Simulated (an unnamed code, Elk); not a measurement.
## TiSe by two all-electron programs

```
Ti Se
1.0
     3.55900    0.00000    0.00000
    -1.77950    3.08218    0.00000
     0.00000    0.00000    6.22000
Ti Se
2 2
Cartesian
  0.0000 0.0000 0.0000
  0.0000 0.0000 3.1100
  0.0000 2.0548 1.5550
  1.7795 1.0274 4.6650
```

Atom numbers follow the list: Ti1, Ti2, Se3, Se4.

The cell comes from COD entry 9008919, which wasn't checked; take it as a given geometry.

All numbers are computed: DFT, PBE, all-electron LAPW, scalar-relativistic (unnamed code); DFT, PBE, all-electron APW+lo, Dirac cores, scalar-relativistic bands (Elk 11.2.3 with local patches).

For LAPW: a Γ-centred 11×11×6 k mesh, Fermi–Dirac smearing of 0.05 eV, basis error target 0.5 meV/atom, no spin polarisation. Elk uses a Γ-centred 11×11×6 k mesh, Fermi–Dirac smearing of 0.0816 eV, R·Kmax = 8 on the mean sphere radius, lmax = 10.

Levels are in eV from the Fermi level of each run, named by the unnamed code's filling and matched by band index.

(1) Give the gap or its absence and band levels at some symmetry points as each program finds them.

(2) How closely do the listed levels (all under 8 eV) agree, and where least?

Results:

(1) Gap: none: bands cross the Fermi level, a metal.
```tsv
quantity	unnamed code	Elk	difference
third level below zero at K (0.333, 0.333, 0.000)	-4.969	-4.974	-0.005
highest filled level at K (0.333, 0.333, 0.000)	-4.539	-4.544	-0.005
lowest empty level at K (0.333, 0.333, 0.000)	0.144	0.146	+0.002
third empty level at K (0.333, 0.333, 0.000)	0.359	0.358	-0.001
third level below zero at A (0.000, 0.000, 0.500)	-3.410	-3.412	-0.002
lowest empty level at A (0.000, 0.000, 0.500)	0.097	0.095	-0.002
third level below zero at M (0.500, 0.000, 0.000)	-3.399	-3.403	-0.004
highest filled level at M (0.500, 0.000, 0.000)	-0.285	-0.288	-0.003
lowest empty level at M (0.500, 0.000, 0.000)	0.692	0.698	+0.006
third empty level at M (0.500, 0.000, 0.000)	1.282	1.281	-0.001
```

(2) On average within 3 meV; the largest difference is 6 meV, for the lowest empty level at M (0.500, 0.000, 0.000). Mesh, smearing or basis can differ between the runs, so the differences give a measure of numerical error and don't rank the programs.

Wall-clock with 4 atoms in the input: unnamed code, 86 s on one thread of Arm Neoverse V2. Time covers all that its run computed. Some hosts were shared with other jobs. The unnamed code was a development build.
